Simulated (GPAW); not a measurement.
A run of GPAW 26.7.0:

run.py

```python
from ase import Atoms
from ase.dft.bandgap import bandgap
from ase.io import write
from ase.units import GPa
from gpaw import GPAW, PW, setup_paths

setup_paths.insert(0, '.')

atoms = Atoms(['Te', 'Se', 'Ti'],
              cell=[[3.6851279116, 0.0, 0.0],
                    [-1.8425639558, 3.1914143876, 0.0],
                    [0.0, 0.0, 6.6347506049]],
              scaled_positions=[[0.674616, 0.339068, 0.248117],
                                [0.323568, 0.643396, 0.762562],
                                [0.017159, -0.000454, 0.982415]],
              pbc=True)

calc = GPAW(mode=PW(600),
            xc='PBEsol',
            kpts={'size': (8, 8, 4), 'gamma': True},
            occupations={'name': 'fermi-dirac', 'width': 0.05},
            nbands=24,
            convergence={'density': 1e-05, 'energy': 1e-05},
            maxiter=150,
            txt='gpaw.txt')
atoms.calc = calc
energy = atoms.get_potential_energy()
forces = atoms.get_forces()
stress = atoms.get_stress()
calc.write('gs.gpw')
write('result.traj', atoms)
print(f'Energy: {energy:.6f} eV')
print('Forces (eV/A):')
print(forces.round(4))
print('Stress (GPa):', (stress / GPa).round(3))
print('Fermi level:', round(calc.get_fermi_level(), 4), 'eV')
print(f'Gap: {bandgap(calc)[0]:.4f} eV, direct: {bandgap(calc, direct=True)[0]:.4f} eV')
```

Potentials or basis: PAW data sets generated in the run's folder for this functional, pw.

Run with:

```sh
$ gpaw-setup -f PBEsol Se Te Ti
$ OMP_NUM_THREADS=1 python run.py
```

Hardware: 1 thread of Arm Neoverse V2 (shared host).

How long does it take, and how much memory?

It took 2.3 min on 1 thread of Arm Neoverse V2 (shared host), peak memory 0.36 GiB. Counts: scf iterations 11, plane waves 2625, bands 24, k points 132.
